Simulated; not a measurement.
This is a single-point calculation with the program on TaNO (C2/m) from a database of computed structures; the level of theory is r2SCAN. Cell and atoms come from a relaxation with r2SCAN.

Input (YAML):
```yaml
crystal:
  lattice:
    - [6.5312429076, -1.9284503371, -0.001582999]
    - [6.5312429076, 1.9284503371, -0.001582999]
    - [-2.0400079549, 0.0, 6.4049482787]
  atoms:
    - { symbol: Ta, position: [0.6022888059, 0.6022888059, 0.2078098308] }
    - { symbol: Ta, position: [0.3977111941, 0.3977111941, 0.7921901692] }
    - { symbol: Ta, position: [0.3114531939, 0.3114531939, 0.1950876507] }
    - { symbol: Ta, position: [0.6885468061, 0.6885468061, 0.8049123493] }
    - { symbol: "N", position: [0.7585978544, 0.7585978544, 0.1476347263] }
    - { symbol: "N", position: [0.2414021456, 0.2414021456, 0.8523652737] }
    - { symbol: "N", position: [0.4457433739, 0.4457433739, 0.1369748379] }
    - { symbol: "N", position: [0.5542566261, 0.5542566261, 0.8630251621] }
    - { symbol: O, position: [0.6402777798, 0.6402777798, 0.5064808869] }
    - { symbol: O, position: [0.3597222202, 0.3597222202, 0.4935191131] }
    - { symbol: O, position: [0.8649387565, 0.8649387565, 0.7892356042] }
    - { symbol: O, position: [0.1350612435, 0.1350612435, 0.2107643958] }
kpoints:
  mp_grid: { grid: [8, 8, 4] }
  band_path:
    path:
      - [0.0, 0.0, 0.0]
      - [-0.2740101732, 0.2740101732, 0.0]
      - [-0.7259898268, -0.2740101732, 0.0]
      - [-0.5, -0.5, 0.0]
      - [-0.5, -0.5, 0.5]
      - [-0.7401604551, -0.2598395449, 0.5]
      - [-0.2598395449, 0.2598395449, 0.5]
      - [0.0, 0.0, 0.5]
      - [-0.5, 0.0, 0.5]
      - [0.166667, -0.166667, 0.0]
      - [0.135417, 0.135417, 0.197917]
    npoints: 1
hamiltonian:
  xc: r2scan
scf:
  occupations: { method: fixed }
  n_extra_bands: 7
output:
  forces: true
  stress: true
  eigenvalues: true
```

Wall time 17 s on 1 × NVIDIA H100 80GB HBM3 with 2 threads of AMD EPYC 7R13 Processor (Zen 3), with other jobs on the host; peak host memory 1.5 GiB.

Task: What will the output look like, and what does it show?

Result: The log, with set-up remarks and timings taken out:
```
Pseudopotential: Ta, paw, valence charge 13, recommended cutoff 500 eV (meta_gga)
Pseudopotential: N, paw, valence charge 5, recommended cutoff 500 eV (meta_gga)
Pseudopotential: O, paw, valence charge 6, recommended cutoff 500 eV (meta_gga)
Functional definition: r2SCAN
Crystal: 12 atoms, lattice volume = 161.330 Å³
Basis set: ecut = 500 eV, 4091 PW (Γ)
Bands: 55, of which v1, the nominal top of the filled ones, is band 48 counted from 1 (47 counted from 0)
Symmetry: 4 space group operations
Space group: C2/m (ITA 12)
k-points: 78 of 256
preconditioner: auto → Resta (q_TF=auto, 2.502 Å⁻¹)  ε∞=6.0  [insulator: Δε(μ)=2.763 eV  ℏωp=23.4 eV]
Free energy (F): -43606.098888 eV
Fermi energy:    8.910423 eV
--- Forces (eV/Å), atoms counted from 1 ---
  atom   1  Ta      0.00228      0.00000      0.00216
  atom   2  Ta    -0.00228      0.00000    -0.00216
  atom   3  Ta    -0.00039      0.00000      0.00366
  atom   4  Ta      0.00039      0.00000    -0.00366
  atom   5  N     -0.00081      0.00000    -0.00200
  atom   6  N       0.00081      0.00000      0.00200
  atom   7  N     -0.00205      0.00000    -0.00024
  atom   8  N       0.00205      0.00000      0.00024
  atom   9  O     -0.00050      0.00000      0.00409
  atom  10  O       0.00050      0.00000    -0.00409
  atom  11  O     -0.00150      0.00000      0.00057
  atom  12  O       0.00150      0.00000    -0.00057
--- Stress (GPa, compression-positive) ---
        0.013565       0.000000       0.002264
        0.000000       0.000530       0.000000
        0.002257       0.000000       0.006245
  P = ⅓ Tr σ = 0.0068 GPa (0.068 kbar)
```
Only the leading digits can be foreseen; the rest is this run's record.

bands.tsv, columns around the gap (it counts bands from 0):
```tsv
# k_distance	band_43	band_44	band_45	band_46	band_47	band_48	band_49	band_50	band_51
# fermi_ev = 8.910423
# [0, 0, 0] at k_distance = 0.000000
# [-0.2740101732, 0.2740101732, 0] at k_distance = 0.892767
# [-0.7259898268, -0.2740101732, 0] at k_distance = 1.421312
# [-0.5, -0.5, 0] at k_distance = 2.157622
# [-0.5, -0.5, 0.5] at k_distance = 2.648154
# [-0.7401604551, -0.2598395449, 0.5] at k_distance = 3.430634
# [-0.2598395449, 0.2598395449, 0.5] at k_distance = 3.939547
# [0, 0, 0.5] at k_distance = 4.786144
# [-0.5, 0, 0.5] at k_distance = 5.638899
# [0.166667, -0.166667, 0] at k_distance = 7.078382
# [0.135417, 0.135417, 0.197917] at k_distance = 7.684519
# levels_relative_to = fermi_ev
0.000	-1.065	-0.797	-0.785	-0.743	-0.267	2.834	3.041	3.307	3.702
0.893	-1.519	-0.967	-0.955	-0.598	-0.086	2.863	3.739	4.146	4.157
1.421	-1.519	-0.967	-0.955	-0.598	-0.086	2.863	3.739	4.146	4.157
2.158	-1.481	-1.298	-0.693	-0.185	-0.182	2.699	3.228	3.390	3.952
2.648	-1.441	-1.082	-0.507	-0.434	-0.231	2.943	3.284	3.789	3.897
3.431	-1.186	-1.081	-1.065	-0.717	-0.153	3.166	3.563	4.147	4.185
3.940	-1.186	-1.081	-1.065	-0.717	-0.153	3.166	3.563	4.147	4.185
4.786	-1.277	-1.085	-0.889	-0.795	-0.217	2.730	3.051	3.723	4.002
5.639	-1.059	-0.983	-0.876	-0.693	-0.182	3.374	3.688	3.845	4.158
7.078	-1.289	-1.202	-0.809	-0.761	0.025	2.971	3.583	3.803	4.049
7.685	-1.511	-1.086	-0.693	-0.624	-0.370	2.661	3.242	3.282	3.903
```
In order the rows are Γ, C, C₂, Y₂, M₂, D, D₂, A, L₂, Γ–C (0.61), (0.135, 0.135, 0.198).

With r2SCAN the valence top lies at Γ–C (0.61 of the way from Γ) and the conduction bottom at k = (0.135, 0.135, 0.198), 2.64 eV higher; the smallest vertical gap, at Y₂, is 2.88 eV. The lowest empty level at Y₂ lies only 37 meV higher, so the place of the conduction bottom isn't settled. Edges are sought over the mesh and the listed points. The mean stress is close to zero (0.01 GPa).

No spin polarisation and no zero-point or thermal motion.

Spin-orbit coupling is left out, which matters wherever the heavy atoms make up the band edges.
